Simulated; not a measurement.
# SnS (Cmcm): a series of runs

One crystal, SnS, is run at these levels: BLYP, SVWN5, PBE; tasks: relaxation of cell and atoms, single point.

All numbers are computed with an electronic-structure code; they aren't measurements. Logs are shortened: lines on timing, memory, paths and dates and some standing lists are left out, and cuts for length are marked.

### 1 The crystal as given

It takes space group Cmcm (No. 63, orthorhombic). Conventional cell: a = 4.148 Å, b = 11.480 Å, c = 4.177 Å, α = 90.00°, β = 90.00°, γ = 90.00°. Sn (site symmetry m2m) is surrounded by 5 S at 2.63 to 2.96 Å. S (site symmetry m2m) is surrounded by 5 Sn at 2.63 to 2.96 Å.

Measurements of this composition are mostly on another form, of space group No. 62.

### 2 Relaxation of cell and atoms, BLYP

Contents of input.yaml:

```yaml
crystal:
  lattice:
    - [2.074, -5.74, 0.0]
    - [2.074, 5.74, 0.0]
    - [0.0, 0.0, 4.177]
  atoms:
    - { symbol: Sn, position: [0.12, 0.88, 0.75] }
    - { symbol: Sn, position: [0.88, 0.12, 0.25] }
    - { symbol: S, position: [0.349, 0.651, 0.75] }
    - { symbol: S, position: [0.651, 0.349, 0.25] }
hamiltonian:
  xc: blyp
  pseudopotentials: { kind: paw }
kpoints:
  mp_grid: { grid: [7, 7, 7] }
scf:
  occupations: { method: fermi_dirac, width: 0.05 }
output:
  forces: true
  stress: true
  write_density: true
  write_potential: true
  elf: true
  volumetric_format: npy
relax:
  f_tol: 0.01
  max_steps: 40
  cell: { stress_tol: 0.05 }
```

Potentials or basis: built-in PAW.

On the command line:

```
$ dft run input.yaml --threads 2 --pin off --max-ram 5120MiB --backend cpu --events-out ev --progress --plain --runs-dir out
```

Log:

```text
Warning: RAYON_NUM_THREADS=2 ignored (pool sized by the plan → 2); use --threads N
Engine: dft, aarch64-unknown-linux-gnu
Pseudopotentials: kind: paw
Pseudopotential: Sn, paw, valence charge 14, recommended cutoff 420 eV (normal), Sn.paw
Pseudopotential: S, paw, valence charge 6, recommended cutoff 420 eV (normal), S.paw
Functional definition: BLYP
  parameter beta = 0.0042
  parameter a = 0.04918
  parameter b = 0.132
  parameter c = 0.2533
  parameter d = 0.349
  exchange = b88_x(beta = beta)
  correlation = lyp_c(a = a, b = b, c = c, d = d)
Crystal: 4 atoms, lattice volume = 99.452 Å³
Basis set: ecut = 420 eV, 1941 PW (Γ), exchange–correlation on 90×90×60 points (8 copies of the dense FFT grid, shifted against one another)
Bands: 24, of which v1, the nominal top of the filled ones, is band 20 counted from 1 (19 counted from 0)
Symmetry: 8 space group operations
Space group: Cmcm (ITA 63), of the structure as read, at distance tolerance 4.6e-5 Å
k-points: 64 of 343
Non-local potential: Sn, projectors of the file, l = 0: 2, l = 1: 2, l = 2: 2, l = 3: 2
Non-local potential: S, projectors of the file, l = 0: 2, l = 1: 2, l = 2: 2
PAW form: soft (Blöchl's): semilocal exchange-correlation on the pseudo side does not see the compensation charge
PAW frozen core: Sn, regenerated for the run's functional, and the local potential with it (the file was generated under x = pbe(κ = 0.804, μ = 0.2195149727645171), c = pbe(β = 0.06672455060314922))
PAW frozen core: S, regenerated for the run's functional, and the local potential with it (the file was generated under x = pbe(κ = 0.804, μ = 0.2195149727645171), c = pbe(β = 0.06672455060314922))
PAW one-centre angular grid: Sn, 590 points (default); XC on 64 Gauss nodes
PAW one-centre angular grid: S, 110 points (default); XC on 64 Gauss nodes
Initial density: superposition of atomic densities (neutral atoms: chi_scale 0, normalization atom), corrected by the library's trained network
Initial wavefunctions: pseudopotential atomic-orbital guess
Functional: x = b88, c = lyp
SCF iter   1: F=—  HF=-13896.076531 eV  |F-HF|=—  |Δ(HF+E_count)|=         —  Δρ=8.05e-3  dr2=8.88e-2  ethr=1.77e-3  ⟨swp⟩=6.6  Hψ=7455  notcnv=0
preconditioner: auto → Resta (q_TF=auto, 2.344 Å⁻¹)  ε∞=3.1  [insulator: Δε(μ)=1.043 eV  Ē_g=16.069 eV  σ=0.050 eV  W_gap=1.00  n_scr=26 (ndim 8)  ℏωp=23.5 eV  f_vac=0.000  D(μ)=0.00/eV (n_scr^D=0)  ε∞_Penn≈3.1]
SCF iter   2: F=—  HF=-13896.050705 eV  |F-HF|=—  |Δ(HF+E_count)|=   2.58e-2  Δρ=2.62e-3  dr2=6.79e-3  ethr=2.22e-4  ⟨swp⟩=2.1  Hψ=2605  notcnv=0
SCF iter   3: F=—  HF=-13896.049738 eV  |F-HF|=—  |Δ(HF+E_count)|=   9.67e-4  Δρ=1.09e-3  dr2=1.37e-3  ethr=1.70e-5  ⟨swp⟩=2.1  Hψ=2143  notcnv=0
SCF iter   4: F=—  HF=-13896.049664 eV  |F-HF|=—  |Δ(HF+E_count)|=   7.44e-5  Δρ=1.50e-4  dr2=3.03e-5  ethr=3.43e-6  ⟨swp⟩=2.0  Hψ=2172  notcnv=0
SCF iter   5: F=—  HF=-13896.049617 eV  |F-HF|=—  |Δ(HF+E_count)|=   4.69e-5  Δρ=5.70e-5  dr2=3.20e-6  ethr=7.56e-8  ⟨swp⟩=2.0  Hψ=2816  notcnv=0
SCF iter   6: F=—  HF=-13896.049619 eV  |F-HF|=—  |Δ(HF+E_count)|=   2.53e-6  Δρ=1.19e-5  dr2=1.18e-7  ethr=7.99e-9  ⟨swp⟩=3.0  Hψ=2804  notcnv=0
SCF iter   7: F=-13896.049620 eV  HF=-13896.049620 eV  |F-HF|=6.33e-9  |Δ(HF+E_count)|=   9.45e-8  Δρ=2.92e-6  dr2=7.62e-9  ethr=2.50e-10  ⟨swp⟩=8.8  Hψ=10260  notcnv=0
SCF 1 converged in 7 iterations: F = -13896.049620 eV  dr2 = 7.62e-9
relax step   1: F+E_penalty+E_count = -13896.04961954 eV  Δ(F+E_penalty+E_count) = +0.000e0 eV  max|allowed force component| = 3.739e-1 eV/Å  Δτ_max = 0.0000 Å  P = +2.795 GPa  Ω = 99.452 Å³  (7 SCF iters, dr2 threshold 1.00e-7 eV, accepted)
[... 14 lines left out ...]
relax step  21: F+E_penalty+E_count = -13896.30342294 eV  Δ(F+E_penalty+E_count) = -1.683e-4 eV  max|allowed force component| = 1.947e-3 eV/Å  Δτ_max = 0.0051 Å  P = -0.009 GPa  Ω = 157.852 Å³  energy of the carried Pulay correction = -2.417e-3 eV  (8 SCF iters, accepted)
[... 10 lines left out ...]
relax step  22: F+E_penalty+E_count = -13896.30734465 eV  Δ(F+E_penalty+E_count) = -3.922e-3 eV  max|allowed force component| = 5.460e-3 eV/Å  Δτ_max = 0.0000 Å  P = -0.001 GPa  Ω = 157.852 Å³  stress off target by 3.67e-2 GPa  SCF on the basis re-selected at this cell (its energy is not comparable with the rows above)  (6 SCF iters)
basis re-selected at this cell: Δ(F+E_penalty+E_count) = -3.922e-3 eV, ΔP = +0.008 GPa vs the last step (what re-selecting the basis moved, of the pressure what is left beyond the Pulay correction that the steps carried, after the strain that the cell walked since its last selection, with what the two solves' SCF thresholds leave and, on support functions, any second-order correction that the steps lacked; it is no measure of the basis error at this ecutwfc). The dense FFT grid was sized anew with the basis: this SCF ran on 64×64×30 points, the steps before it on 54×54×30, so part of this shift can come from that change (see relax.cell in the input reference). This SCF's stress stands 3.67e-2 GPa from its target on what of the cell is left free (relax.cell.stress_tol is 5.00e-2 GPa) and its largest allowed force component is 5.46e-3 eV/Å (relax.f_tol is 1.00e-2 eV/Å): within both
WARN: The input density's exchange-correlation potential varies sharply where the density is thin. Do not read a vacuum level from v_tot or v_xc, or from such a field of the output density. On a cell that repeats whose density bears no net charge and no dipole along the vacuum's axis use v_es (v_loc + v_h of the components); under efield.dipole_correction with no amplitude use v_es + v_field, which holds any external_charges[].barrier, or the levels of the report's work_function block, which leave it out; under a non-zero efield.amplitude the vacuum is tilted and has no level; on a cell that repeats and bears such a dipole with no correction it is tilted too, and efield.dipole_correction with no amplitude gives each side of its ramp a level where efield: is served; in a cell that repeats whose density bears a net charge (total_charge, or a fill off its count) it is curved and has none; of a slab under crystal.periodic whose density bears no net charge use v_es, which has a level on each side, short of where the two are joined; of another it falls or rises all the way out and has none; of a slab beside external_charges read slab_vacuum_level instead, which it has where they leave it neutral. The grid or the basis barely resolves most such structure, and the values can differ between equally converged runs; as a rule a tighter scf.convergence.dr2_threshold does not remove it. Where the density itself ripples (under the LDA too) a higher basis.ecutwfc lessens it. The files hold the spikes' plane waves up to the density's cutoff. Files: v_tot and the like, and their columns of v_z.tsv (output.write_potential); v_xc and the like, and their columns of v_comp_z.tsv (output.write_potential_components); where files of the output density stand in their place, no point of their own thin density is over the threshold below, and this is of outcome.potential() and, of a run that writes arrays (npy), the arrays of these names. Measured: with its Gaussian average of σ = 0.25 Å subtracted twice, the exchange-correlation potential is over 0.1 eV at 2962 of the grid points where the equally averaged density (valence and model cores) is under 1e-3 e/Å³, and 5.38 eV at the most among them, at an averaged density of 6.5e-4 e/Å³. See output.write_potential in the manual, Limitations
SCF converged after 6 iterations
Free energy (F): -13896.307345 eV
Harris-Foulkes:  -13896.307345 eV  (|F-HF|=1.09e-11)
Internal energy: -13896.307345 eV  (E = F + TS)
E sigma→0 (E₀):  -13896.307345 eV
Entropy (-TS):   -0.000000 eV (-0.000 meV/atom)
Fermi energy:    4.058254 eV
--- Per-component energies (eV) ---
  E_band       = -380.598448
  E_kinetic    = 582.931396
  E_local      = -4341.846159  (includes V_loc(G=0)·N_el)
  E_nonlocal   = -8.486515
  E_hartree    = 2224.250819
  E_xc         = -953.013320
  E_vxc        = -358.703510  (∫ρ·V_xc dr)
  E_paw        = -9514.019473  (= ΣΔE_a)
  E_vpaw       = -702.995198  (= ΣTr[D̂ρ^β])
  E_aug_tail   = 0.000002  (compensation charges beyond the density's cutoff)
  E_ewald      = -1885.907097
  E_core_change = -0.216997  (= ΣΔE_core)
  E_smearing   = -0.000000  (= −TS)
  E_closure    = 0.000000  (closes the sum)
  Σ components = -13896.307345   (vs F -13896.307345, Δ=0.00e0)
--- Forces (eV/Å), atoms counted from 1 ---
  atom   1  Sn     0.00000000    -0.00546017     0.00000000
  atom   2  Sn     0.00000000     0.00546017     0.00000000
  atom   3  S      0.00000000     0.00398401     0.00000000
  atom   4  S      0.00000000    -0.00398401     0.00000000
  max |Σ_I F_I| component: 1.73e-18 eV/Å
--- Stress (GPa, compression-positive) ---
       -0.019763       0.000000       0.000000
        0.000000       0.036667       0.000000
        0.000000       0.000000      -0.019709
  P = ⅓ Tr σ = -0.0009 GPa (-0.009 kbar)
--- Band table (eV; the first three rows and the last of 64) ---
  k-point 0: bands = ["-17.6970", "-17.6921", "-17.6825", "-17.6762", "-17.6422", "-17.6259", "-17.6259", "-17.6190", "-17.6126", "-17.6126", "-9.3512", "-8.1074", "-2.8296", "-1.3073", "0.0972", "0.6033", "0.6061", "1.8487", "1.8502", "3.0760", "5.6315", "7.0723", "7.7181", "7.7432"]
  k-point 1: bands = ["-17.6951", "-17.6906", "-17.6834", "-17.6778", "-17.6402", "-17.6257", "-17.6250", "-17.6194", "-17.6136", "-17.6131", "-9.2595", "-8.1074", "-3.0392", "-1.6920", "0.2019", "0.7438", "0.8160", "1.9340", "2.2153", "2.9751", "5.7484", "6.7077", "7.1319", "7.3527"]
  k-point 2: bands = ["-17.6907", "-17.6876", "-17.6852", "-17.6815", "-17.6352", "-17.6244", "-17.6227", "-17.6215", "-17.6154", "-17.6146", "-9.0050", "-8.1530", "-3.3949", "-2.4580", "0.5219", "1.1308", "1.2657", "2.1043", "2.7264", "2.9345", "5.4596", "6.1015", "6.1711", "6.7487"]
  k-point 63: bands = ["-17.6868", "-17.6862", "-17.6857", "-17.6849", "-17.6299", "-17.6254", "-17.6213", "-17.6198", "-17.6177", "-17.6169", "-8.6561", "-8.3344", "-3.4893", "-3.1428", "1.0453", "1.4357", "1.6609", "2.0758", "2.7807", "3.3058", "4.8068", "5.5915", "5.7349", "6.1549"]
--- Relaxed structure (19 steps of the walk, 18 accepted, 3 SCFs on fresh bases) ---
  F+E_penalty+E_count = -13896.30734465 eV   max|allowed force component| = 5.460e-3 eV/Å   (the final SCF, on the basis selected at the relaxed cell)
  cell:  # Å, volume = 157.8522 Å³
    - [2.126522874399552, -8.725340474926616, 0.0]
    - [2.126522874399552, 8.725340474926616, 0.0]
    - [0.0, 0.0, 4.253712237408026]
  atoms:
    - { symbol: Sn, position: [0.16885769143382873, 0.8311423085661713, 0.7500000000000001] }
    - { symbol: Sn, position: [0.8311423085661713, 0.16885769143382873, 0.25] }
    - { symbol: S, position: [0.3182321388912297, 0.6817678611087703, 0.7500000000000001] }
    - { symbol: S, position: [0.6817678611087703, 0.3182321388912297, 0.25] }
```

Run time: 2 min. Hardware: 2 threads of Arm Neoverse V1, shared host; peak memory 0.59 GiB.

Results:

```
Free energy                            : -13896.3073 eV
Relaxed volume                         : 39.46 Å³/atom
Relaxed cell                           : a = 8.981 Å, b = 8.981 Å, c = 4.254 Å, α = 90.00°, β = 90.00°, γ = 152.61°
Space group after relaxing (to 0.05 Å) : Cmcm (No. 63)
Energy gained by relaxing              : 64.4 meV/atom
Ionic steps                            : 21
Pressure after relaxing                : 0.0 GPa
Largest force after relaxing           : 0.005 eV/Å
Band gap on the k mesh                 : 1.48 eV, indirect (least direct gap 1.50 eV)
```

Forces in eV/Å, atoms in the order of the input:
```
Sn   0.000 -0.005  0.000
Sn   0.000  0.005  0.000
S    0.000  0.004  0.000
S    0.000 -0.004  0.000
```

The path:
```csv
step,energy change (eV),largest force (eV/Å),volume (Å³)
1,0.0000,0.3739,99.45
2,-0.1607,0.0521,108.02
3,-0.2046,0.0101,114.08
4,-0.2176,0.0399,117.43
5,-0.2212,0.0060,119.41
6,-0.2219,0.0054,120.97
7,-0.2315,0.0012,120.97
8,-0.2347,0.0083,123.63
9,-0.2384,0.0660,128.56
10,-0.2405,0.0224,131.14
11,-0.2421,0.0468,136.54
12,-0.2419,0.0324,140.34
13,-0.2425,0.0157,138.53
14,-0.2425,0.0066,139.19
15,-0.2477,0.0032,139.19
16,-0.2500,0.0240,143.61
17,-0.2521,0.0159,148.97
18,-0.2534,0.0451,153.44
19,-0.2536,0.0063,158.58
20,-0.2538,0.0019,157.85
21,-0.2577,0.0055,157.85
```

Final structure:
```
Sn S
1.0
     2.12652   -8.72534    0.00000
     2.12652    8.72534    0.00000
     0.00000    0.00000    4.25371
Sn S
2 2
Direct
  0.16886 0.83114 0.75000
  0.83114 0.16886 0.25000
  0.31823 0.68177 0.75000
  0.68177 0.31823 0.25000
```

Caveat: the volume moved by over 15 %; odd divisions of the mesh miss points on the zone boundary, where band edges often lie, so the gap on the mesh can be too wide; the plane-wave basis is chosen anew once the cell has moved, so the energies of steps on either side of that aren't comparable; spin-orbit coupling is left out, which moves the levels of the heavy elements; the volume moved by +59 % from the deposited cell, more than functionals usually miss; the PAW data sets come from PBE, with cores solved anew for the run's functional, which leaves a small shift of forces and pressure. A k mesh can miss the band edges.

### 3 Relaxation of cell and atoms, SVWN5

Edit input.yaml of step 2 so:

```diff
@@ -11,3 +11,3 @@
 hamiltonian:
-  xc: blyp
+  xc: { exchange: slater, correlation: vwn5 }
   pseudopotentials: { kind: paw }
@@ -20,6 +20,2 @@
   stress: true
-  write_density: true
-  write_potential: true
-  elf: true
-  volumetric_format: npy
 relax:
```

Potentials or basis: built-in PAW.

On the command line:

```
$ dft run input.yaml --threads 2 --pin off --max-ram 5120MiB --backend cpu --events-out ev --progress --plain --runs-dir out
```

It took 30 s on 2 threads of Arm Neoverse V1, shared host; peak memory 0.44 GiB.

It converged, with:

```yaml
Free_energy: -13501.4441 eV
Relaxed_volume: 22.36 Å³/atom
Relaxed_cell: a = 5.938 Å, b = 5.938 Å, c = 3.997 Å, α = 90.00°, β = 90.00°, γ = 140.60°
Space_group_after_relaxing_to_0.05_Å: Cmcm (No. 63)
Energy_gained_by_relaxing: 52.9 meV/atom
Ionic_steps: 8
Pressure_after_relaxing: 0.0 GPa
```

The path:
| step | energy change (eV) | largest force (eV/Å) | volume (Å³) |
| --- | --- | --- | --- |
| 1 | 0.0000 | 0.5715 | 99.45 |
| 2 | -0.1773 | 0.4362 | 87.96 |
| 3 | -0.2055 | 0.1073 | 88.45 |
| 4 | -0.2111 | 0.0267 | 90.50 |
| 5 | -0.2130 | 0.0327 | 89.53 |
| 6 | -0.2132 | 0.0110 | 89.46 |
| 7 | -0.2132 | 0.0006 | 89.46 |
| 8 | -0.2116 | 0.0012 | 89.46 |

Final structure:
```cif
data_structure
_symmetry_space_group_name_H-M 'P 1'
_symmetry_Int_Tables_number 1
_cell_length_a 5.9380
_cell_length_b 5.9380
_cell_length_c 3.9974
_cell_angle_alpha 90.000
_cell_angle_beta 90.000
_cell_angle_gamma 140.603
_cell_volume 89.46
loop_
_atom_site_label
_atom_site_type_symbol
_atom_site_fract_x
_atom_site_fract_y
_atom_site_fract_z
_atom_site_occupancy
Sn1 Sn 0.12256 0.87744 0.75000 1
Sn2 Sn 0.87744 0.12256 0.25000 1
S1 S 0.35293 0.64707 0.75000 1
S2 S 0.64707 0.35293 0.25000 1
```

Caveat: the plane-wave basis is chosen anew once the cell has moved, so the energies of steps on either side of that aren't comparable; the volume moved by -10 % from the deposited cell, more than functionals usually miss; the PAW data sets come from PBE, with cores solved anew for the run's functional, which leaves a small shift of forces and pressure.

### 4 Single point, PBE

Edit input.yaml of step 3 so:

```diff
@@ -11,3 +11,3 @@
 hamiltonian:
-  xc: { exchange: slater, correlation: vwn5 }
+  xc: pbe
   pseudopotentials: { kind: paw }
@@ -17,2 +17,4 @@
   occupations: { method: fermi_dirac, width: 0.05 }
+basis:
+  ecutwfc: "300 eV"
 output:
@@ -20,5 +22,2 @@
   stress: true
-relax:
-  f_tol: 0.01
-  max_steps: 40
-  cell: { stress_tol: 0.05 }
+  eigenvalues: true
```

On the command line:

```
$ dft run input.yaml --threads 2 --pin off --max-ram 5120MiB --backend cpu --events-out ev --progress --plain --runs-dir out
```

It took 2.6 s on 2 threads of Arm Neoverse V1, shared host; peak memory 0.37 GiB.

The run converged. Its results:

* Free energy: -13854.1614 eV
* Pressure: -1.3 GPa
* Largest force: 0.421 eV/Å
* Band gap on the k mesh: 0.86 eV, indirect (least direct gap 0.98 eV)

Forces on the atoms (eV/Å):
```
Sn   0.000 -0.421  0.000
Sn   0.000  0.421  0.000
S    0.000  0.025  0.000
S    0.000 -0.025  0.000
```

Stress tensor (GPa, compression positive):
```
-1.84  0.00  0.00
 0.00 -0.21  0.00
 0.00  0.00 -1.82
```

Levels at points of the mesh, in eV from the valence-band top:
| k point | band 18 | band 19 | band 20 | band 21 | band 22 | band 23 |
| --- | --- | --- | --- | --- | --- | --- |
| (0.00, 0.00, 0.00) | -2.17 | -1.70 | -0.54 | 3.86 | 3.92 | 4.09 |

Caveat: odd divisions of the mesh miss points on the zone boundary, where band edges often lie, so the gap on the mesh can be too wide; the pressure holds a Pulay correction of +1.6 GPa for the finite cutoff; spin-orbit coupling is left out, which moves the levels of the heavy elements; the cell was measured hot, at 905 K; the cutoff lies under the one recommended for these potentials.

### 5 Overview

| task | level | cell | cutoff (eV) | gap on the mesh (eV) | pressure (GPa) | relaxed volume (Å³/atom) | largest force (eV/Å) |
| --- | --- | --- | --- | --- | --- | --- | --- |
| relaxation of cell and atoms | BLYP | relaxed | 420 | 1.48 | 0.0 | 39.46 | 0.01 |
| relaxation of cell and atoms | SVWN5 | relaxed | 420 | - | 0.0 | 22.36 | - |
| single point | PBE | as given | 300 | 0.86 | -1.3 | - | 0.42 |

Alike in all rows: potentials or basis built-in PAW; no spin polarisation; k mesh 7 × 7 × 7; smearing fermi-dirac 0.05 eV.

Caveats: odd divisions of the mesh miss points on the zone boundary, where band edges often lie, so the gap on the mesh can be too wide (some runs); the plane-wave basis is chosen anew once the cell has moved, so the energies of steps on either side of that aren't comparable (some runs); spin-orbit coupling is left out, which moves the levels of the heavy elements (some runs); the PAW data sets come from PBE, with cores solved anew for the run's functional, which leaves a small shift of forces and pressure (some runs); the volume moved by over 15 % (some runs); the volume moved by +59 % from the deposited cell, more than functionals usually miss (some runs); the volume moved by -10 % from the deposited cell, more than functionals usually miss (some runs).

Total energies depend on the potentials used, so only differences within one code and one set of settings carry meaning.
